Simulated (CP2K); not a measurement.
The system is ReSe2.

```xyz
12
Lattice="6.6065 0.0000 0.0000 -3.2505 5.8811 0.0000 -1.7332 -1.2021 6.3880" Properties=species:S:1:pos:R:3 pbc="T T T"
Re   -1.4743    3.4930    3.2304
Re    3.0970    1.1860    3.1576
Re    1.4531    3.4964    3.2342
Re    0.1697    1.1826    3.1537
Se   -3.2875    4.8131    1.8595
Se    4.9103   -0.1341    4.5284
Se   -3.3100    2.8169    4.9698
Se    4.9327    1.8621    1.4181
Se   -0.0416    2.8296    4.9647
Se    1.6643    1.8494    1.4232
Se    0.0158    4.8131    1.8595
Se    1.6070   -0.1341    4.5284
```

Base run:

```yaml
Program: CP2K 2026.2
Functional: WC
Potentials_or_basis: POTENTIAL_UZH Re GTH-PBE-q15, Se GTH-PBE-q6; DZVP-MOLOPT-PBE-GTH basis
Density_cutoff: 9184 eV
k_mesh: 4 × 4 × 3
Occupations: fermi-dirac, width 0.05 eV
Spin: no spin polarisation
```

Its results: band gap on the k mesh 0.70 eV, indirect (least direct gap 0.90 eV); pressure 5.2 GPa; largest force 3.115 eV/Å.

After a change of settings the same cell gave: band gap on the k mesh 0.72 eV, indirect (least direct gap 0.90 eV); pressure 7.5 GPa; largest force 3.407 eV/Å. Which change was it?
A. functional from WC to LDA
B. functional from WC to PBEsol
C. functional from WC to rev-vdW-DF2
D. functional from WC to revPBE

C.

Caveats: the potentials were made for another functional, which shifts forces and pressure; spin-orbit coupling is left out, which moves the levels of the heavy elements; an odd mesh through Γ misses points on the zone boundary, where band edges often lie; the basis of atomic orbitals isn't converged, which shifts pressures, moduli and gaps.

Runs at the PBE level aren't shown here.

Time and hardware: 6 timed runs behind this (inputs of 12 atoms) needed 96 s to 4.7 min of wall time each (median 1.8 min), on one thread of Arm Neoverse V2. For example: LDA band structure, 96 s; PBEsol band structure, 1.7 min; WC single point, 1.7 min; revPBE single point, 1.8 min; rev-vdW-DF2 single point, 2 min. Launch command of the longest: `OMP_NUM_THREADS=1 cp2k.psmp -i rese2_bands.inp -o rese2_bands.out`. Each time covers all that its run computed. The hosts were shared, so the times are rough.
